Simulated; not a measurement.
**C: a faulty run and its cure**

The input below was meant for crystalline C, with PBE, plane waves and PAW.

```yaml
crystal:
  lattice:
    - [0.0, 2.127, 3.348]
    - [1.228, 0.0, 3.348]
    - [1.228, 2.127, 0.0]
  atoms:
    - { symbol: C, position: [0.16667, 0.83333, 0.16667] }
    - { symbol: C, position: [0.83333, 0.16667, 0.83333] }
basis:
  ecutwfc: 420
kpoints:
  mp_grid: { grid: [14, 14, 14] }
hamiltonian:
  xc: hse
scf:
  occupations: { method: gaussian, width: 0.02 }
output:
  forces: true
  stress: true
  eigenvalues: true
```

The program printed:

```text
Error: YAML parse error: error: line 14 column 7: hamiltonian.xc: unknown variant `hse`, expected one of `lda`, `lda-pw`, `pw92`, `pbe`, `pbesol`, `rpbe`, `revpbe`, `blyp`, `pbe0`, `revpbe0`, `b3lyp`, `b3lyp5`, `hse06`, `wpbeh`, `hiss`, `lc_wpbe`, `cam_b3lyp`, `hf`, `r2scan`, `r2scanh`, `r2scan0`, `r2scan50`
  --> <input>:14:7
   |
12 |   mp_grid: { grid: [14, 14, 14] }
13 | hamiltonian:
14 |   xc: hse
   |       ^ hamiltonian.xc: unknown variant `hse`, expected one of `lda`, `lda-pw`, `pw92`, `pbe`, `pbesol`, `rpbe`, `revpbe`, `blyp`, `pbe0`, `revpbe0`, `b3lyp`, `b3lyp5`, `hse06`, `wpbeh`, `hiss`, `lc_wpbe`, `cam_b3lyp`, `hf`, `r2scan`, `r2scanh`, `r2scan0`, `r2scan50`
15 | scf:
16 |   occupations: { method: gaussian, width: 0.02 }
   |
```

Task: What is wrong, and how is it cured?

Result: The fault is a functional's name that the program doesn't know. The name isn't in the program's list. The cure is a listed name.

The change to the input:

```diff
 hamiltonian:
-  xc: hse
+  xc: pbe
```

With the mended input the run converges and gives a gap on the mesh of 0.36 eV, a pressure of 4.60 GPa.

This form isn't the element's structure at ambient conditions.